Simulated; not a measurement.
**LiPb: properties at the relaxed cell**

The task here is to estimate one member of a computed series from the others.

Computed with an electronic-structure code (DFT PBE, scalar-relativistic, plane waves, PAW, unless a step's input says otherwise).

1 further run of the same task is left out (set aside as unsound or not needed).

### The system as given

It takes space group Pm-3m (No. 221, cubic). The conventional cell has a = 3.576 Å, b = 3.576 Å, c = 3.576 Å, α = 90.00°, β = 90.00°, γ = 90.00°. Around Li (site symmetry m-3m) lie 8 Pb at 3.10 Å. Pb (site symmetry m-3m) is surrounded by 8 Li at 3.10 Å.

As a file:

```xyz
2
Lattice="3.5761 0.0000 0.0000 0.0000 3.5761 0.0000 0.0000 0.0000 3.5761" Properties=species:S:1:pos:R:3 pbc="T T T"
Li    1.7881    1.7881    1.7881
Pb    0.0000    0.0000    0.0000
```

It is the result of an earlier relaxation at this level (volume 22.87 Å³/atom; gap on the mesh: none (metal)).

The first run:

input.yaml

```yaml
crystal:
  lattice:
    - [3.576138414, 0.0, 0.0]
    - [0.0, 3.576138414, 0.0]
    - [0.0, 0.0, 3.576138414]
  atoms:
    - { symbol: Li, position: [0.5, 0.5, 0.5] }
    - { symbol: Pb, position: [0.0, 0.0, 0.0] }
basis:
  ecutwfc: 420
kpoints:
  mp_grid: { grid: [12, 12, 12] }
  band_path:
    path:
      - [[0.0, 0.0, 0.0], [0.0, 0.5, 0.0], [0.5, 0.5, 0.0], [0.0, 0.0, 0.0], [0.5, 0.5, 0.5], [0.0, 0.5, 0.0]]
      - [[0.5, 0.5, 0.5], [0.5, 0.5, 0.0]]
    npoints: 14
hamiltonian:
  xc: pbe
scf:
  occupations: { method: gaussian, width: 0.1 }
  n_extra_bands: 6
output:
  forces: true
  stress: true
  eigenvalues: true
  populations: true
  dos: { projected: true, de: 0.02, nscf_kmesh: { grid: [18, 18, 18] } }
  bader: true
  write_density: true
  write_potential: true
  elf: true
  volumetric_format: npy
```

The run is started by

```bash
> dft run input.yaml --threads 1 --pin off --max-ram 2560MiB --backend cpu --events-out ev --progress --plain --runs-dir out
```

Among the steps run: Static run: bands, density of states and charges; The cell under PBEsol; Relaxing with LDA; Relaxing with PBE+D3(BJ).

One of the session's tables, all rows but one given; the rest of the session is left out.

It belongs to the step «One structure, several functionals». 

| functional | a (Å) | b (Å) | c (Å) | volume (Å³/atom) |
| --- | --- | --- | --- | --- |
| PBE | 3.576 | 3.576 | 3.576 | 22.87 |
| PBEsol | ? | ? | ? | ? |
| LDA | 3.465 | 3.465 | 3.465 | 20.79 |
| PBE+D3(BJ) | 3.496 | 3.496 | 3.496 | 21.36 |

**Question.** Estimate the row for PBEsol.

As computed: a (Å): 3.516; b (Å): 3.516; c (Å): 3.516; volume (Å³/atom): 21.74. In the column «a (Å)» it lies between PBE+D3(BJ) (3.496) and PBE (3.576).

Wall-clock times with 2 atoms in the input, where recorded: PBE cell relaxation, 19 s; PBEsol cell relaxation, 19 s; PBE+D3(BJ) cell relaxation, 23 s; LDA cell relaxation, 24 s; PBE single point, 28 s; PBE single point with spin-orbit coupling, 50 s. They ran on one thread of Arm Neoverse N1. The times give a sense of scale, and aren't a controlled comparison. The hosts were shared, and the program was a development build.
